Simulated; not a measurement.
# SnAs: the cost of one run

Program: an electronic-structure code. Level of theory: DFT PBE, scalar-relativistic, plane waves, PAW. These are calculated values, not measurements.

The COD entry's cell or inner coordinates are ideal or old and differ from later refinements, so a difference from it is no clean test against experiment.

1 further run of the same task is left out (set aside as unsound or not needed).

**1. Starting point**

It takes space group Fm-3m (No. 225, cubic). Conventional cell: a = 5.681 Å, b = 5.681 Å, c = 5.681 Å, α = 90.00°, β = 90.00°, γ = 90.00°. Around Sn (site symmetry m-3m) lie 6 As at 2.84 Å. Around As (site symmetry m-3m) lie 6 Sn at 2.84 Å.

Structure file:

```
Sn As
1.0
     0.00000    2.84050    2.84050
     2.84050    0.00000    2.84050
     2.84050    2.84050    0.00000
Sn As
1 1
Direct
  0.00000 0.00000 0.00000
  0.50000 0.50000 0.50000
```

The structure comes from the Crystallography Open Database.

(A quick probe on a coarse mesh, which set the mesh and smearing, is not shown.)

**3. The relaxation**

The input, input.yaml:

```yaml
crystal:
  lattice:
    - [0.0, 2.8405, 2.8405]
    - [2.8405, 0.0, 2.8405]
    - [2.8405, 2.8405, 0.0]
  atoms:
    - { symbol: Sn, position: [0.0, 0.0, 0.0] }
    - { symbol: As, position: [0.5, 0.5, 0.5] }
basis:
  ecutwfc: 420
kpoints:
  mp_grid: { grid: [6, 6, 6] }
hamiltonian:
  xc: pbe
scf:
  occupations: { method: gaussian, width: 0.1 }
output:
  forces: true
  stress: true
  eigenvalues: true
relax:
  adjacent_minimum: "off"
  f_tol: 0.005
  max_steps: 80
  cell: { stress_tol: 0.05 }
```

On the command line:

```console
dft run input.yaml --threads 1 --pin off --max-ram 2560MiB --backend cpu --events-out ev --progress --plain --runs-dir out
```

**Question.** How long does this run take on 1 thread of Arm Neoverse V2, shared host, and how much memory does it need?

About 4.9 s, with a peak of 0.31 GiB.
